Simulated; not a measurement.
## Si3N4 with oxygen replacing N: gradients before and after relaxing the atoms

Start: a supercell of Si3N4 (space group P31c) built from a computed structure from the Materials Project (it need not be an observed phase), with all atoms left at the host's positions.

Space group P3 (No. 143); a = 7.7522, c = 11.2377 Å, γ = 120.00°.

| site | Wyckoff | site symmetry | x | y | z |
| --- | --- | --- | --- | --- | --- |
| Si1 | 3d | 1 | 0.0818 | 0.5696 | 0.0982 |
| Si2 | 3d | 1 | 0.0818 | 0.5696 | 0.5982 |
| Si5 | 3d | 1 | 0.9138 | 0.1672 | 0.4942 |
| Si6 | 3d | 1 | 0.9138 | 0.1672 | 0.9942 |
| Si7 | 3d | 1 | 0.5696 | 0.0818 | 0.3482 |
| Si8 | 3d | 1 | 0.5696 | 0.0818 | 0.8482 |
| Si9 | 3d | 1 | 0.0862 | 0.2534 | 0.2442 |
| Si10 | 3d | 1 | 0.0862 | 0.2534 | 0.7442 |
| N25 | 3d | 1 | 0.3445 | 0.3900 | 0.2345 |
| N26 | 3d | 1 | 0.3445 | 0.3900 | 0.7345 |
| N29 | 3d | 1 | 0.3900 | 0.3445 | 0.4845 |
| N30 | 3d | 1 | 0.3900 | 0.3445 | 0.9845 |
| N33 | 1a | 3.. | 0.0000 | 0.0000 | 0.4945 |
| N34 | 1a | 3.. | 0.0000 | 0.0000 | 0.9945 |
| N35 | 3d | 1 | 0.9964 | 0.3147 | 0.3674 |
| N36 | 3d | 1 | 0.9964 | 0.3147 | 0.8674 |
| N37 | 1a | 3.. | 0.0000 | 0.0000 | 0.2445 |
| N38 | 1a | 3.. | 0.0000 | 0.0000 | 0.7445 |
| O | 1c | 3.. | 0.6667 | 0.3333 | 0.3204 |
| N40 | 1c | 3.. | 0.6667 | 0.3333 | 0.8204 |
| N41 | 3d | 1 | 0.6816 | 0.6853 | 0.1174 |
| N42 | 3d | 1 | 0.6816 | 0.6853 | 0.6174 |
| N47 | 1b | 3.. | 0.3333 | 0.6667 | 0.0704 |
| N48 | 1b | 3.. | 0.3333 | 0.6667 | 0.5704 |

One atom of each set is listed.

Computed with an electronic-structure code: DFT, PBE, plane waves and PAW, scalar-relativistic, 420 eV cutoff, Γ-centred 3×3×2 k-points, Fermi–Dirac smearing 0.01 eV, cell charge +1.

The largest force at the start is 2.9 eV/Å. Relaxing the ions at fixed cell moves them by 0.068 Å at most (atom 7, Si) and 0.023 Å rms.

| site | moved (Å) | first shell before | first shell after | V_zz before (10²¹ V/m²) | η before |
| --- | --- | --- | --- | --- | --- |
| Si1 | 0.019 | 4 N at 1.73–1.75 Å | 4 N at 1.73–1.77 Å | -1.83 | 0.83 |
| Si6 | 0.006 | 4 N at 1.72–1.74 Å | 4 N at 1.73–1.74 Å | 0.71 | 0.63 |
| Si7 | 0.068 | 1 O at 1.73 Å, 3 N at 1.74–1.75 Å | 3 N at 1.71–1.72 Å, 1 O at 1.79 Å | 4.21 | 0.37 |
| Si8 | 0.009 | 4 N at 1.73–1.75 Å | 4 N at 1.73–1.75 Å | -1.54 | 0.86 |
| Si9 | 0.017 | 4 N at 1.72–1.74 Å | 4 N at 1.72–1.75 Å | 0.69 | 0.57 |
| N25 | 0.029 | 3 Si at 1.74–1.75 Å | 3 Si at 1.71–1.77 Å | -4.61 | 0.37 |
| N29 | 0.022 | 3 Si at 1.74–1.75 Å | 3 Si at 1.72–1.75 Å | -4.49 | 0.24 |
| N35 | 0.030 | 3 Si at 1.72–1.74 Å | 3 Si at 1.72–1.75 Å | -4.11 | 0.13 |
| O | 0.028 | 3 Si at 1.73 Å | 3 Si at 1.79 Å | -8.39 | 0.00 |
| N48 | 0.041 | 3 Si at 1.73 Å | 3 Si at 1.73 Å | -3.89 | 0.00 |

**Question.** What are V_zz and η after the relaxation?

**Answer.** 

| site | V_zz after | η after | change of V_zz |
| --- | --- | --- | --- |
| Si1 | -2.12 | 0.90 | -0.29 |
| Si6 | 0.61 | 0.64 | -0.10 |
| Si7 | 5.56 | 0.28 | +1.35 |
| Si8 | -1.57 | 0.99 | -0.03 |
| Si9 | 0.70 | 0.58 | +0.01 |
| N25 | -4.53 | 0.25 | +0.08 |
| N29 | -4.39 | 0.11 | +0.10 |
| N35 | -4.23 | 0.04 | -0.12 |
| O | -9.07 | 0.00 | -0.68 |
| N48 | -3.61 | 0.00 | +0.28 |

The largest change of V_zz is on Si7, from 4.21 to 5.56. In per cent, |V_zz| changes by -14 to +32 on Si, -7 to +3 on N, +8 on O (all sites that start above 0.5). The table leaves out 14 of the 24 sites, with |V_zz| up to 5.62; their tensors move by 0.37 at most along any direction. The statements above cover all sites. The host's own positions weren't relaxed first, so part of the change far from the defect can be the host's relaxation.

The defect repeats with the cell of 56 atoms, so it feels its images: sites between two images don't show the values beside a lone defect, and zeros or small values of η there can come from the images' arrangement. N and Si carry a gradient in the pure host already, so the values there aren't the defect's effect alone. A uniform background compensates the cell's charge. The cell keeps the host's lattice, where the PBE pressure is 6 GPa (in a charged cell this depends on the convention for the mean potential).
Before: The neighbours have not yet relaxed around the defect (largest force 2.9 eV/Å), so a real crystal will differ.
After: The relaxation keeps the site symmetry 3 of the start, so the impurity can move only along its axis; a start off the site could end lower.

Timing: of two timed runs behind this (inputs of 56 atoms), the shorter took 2.6 min of wall time and the longer 6.3 min, on one thread of Arm Neoverse V1. Launch command: `dft run input.yaml --threads 1 --pin off --max-ram 3072MiB --backend cpu --events-out ev --progress --plain --runs-dir out`. The machines were shared, and the program was a development build.
